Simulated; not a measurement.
TlNiF3: which magnetic state is lowest?

Computed with DFT PBE+U, scalar-relativistic, plane waves, PAW.

```
Tl Ni F
1.0
     4.08736    0.00000    0.00000
     0.00000    4.08736    0.00000
     0.00000    0.00000    4.08736
Tl Ni F
1 1 3
Direct
  0.50000 0.50000 0.50000
  0.00000 0.00000 0.00000
  0.50000 0.00000 0.00000
  0.00000 0.50000 0.00000
  0.00000 0.00000 0.50000
```

* plane-wave cutoff: 420 eV
* Γ-centred k-mesh: 8×8×8
* occupation rule: Gaussian smearing, 0.05 eV
* U_eff on Löwdin-orthogonalised atomic d orbitals: Ni 6 eV
* list of starting moments (μB, in atom order): 0 2 0 0 0
* check for lower electronic states after the SCF: on

All runs keep this geometry, which isn't relaxed for the lowest state (largest force there 0.000 eV/Å, pressure 5.1 GPa) and needn't be a stable compound; relaxing each order can shift differences of a few meV. A propagation vector, in units of the reciprocal vectors, doubles the cell, which takes an equally dense mesh. Site moments are spin moments in atom-centred spheres that scale with the neighbour distance. The states are those that the runs reached from these starts; a lower one can exist.

Question: Order the starts by the energy of the state that they reach, lowest first.
A. antiferromagnetic, doubled cell, propagation vector (1/2, 1/2, 1/2)
B. ferromagnetic

Answer: A (0.00 meV/atom), B (10.3 meV/atom).

```
                                                              start ends energy above lowest (meV/atom) site moments (μB) gap on mesh (eV) P (GPa)
                                                      ferromagnetic ferromagnetic                            10.3            Ni +1.78              3.25      5.5
antiferromagnetic, doubled cell, propagation vector (1/2, 1/2, 1/2) antiferromagnetic                            0.00  Ni +1.75, Ni -1.75              3.30      5.1
```

Symmetry holds off the tilts and polar distortions that many cubic perovskites undergo.

Cost: 2 runs of about 1.5 core-minutes in all, on Arm Neoverse V1 (shared hosts).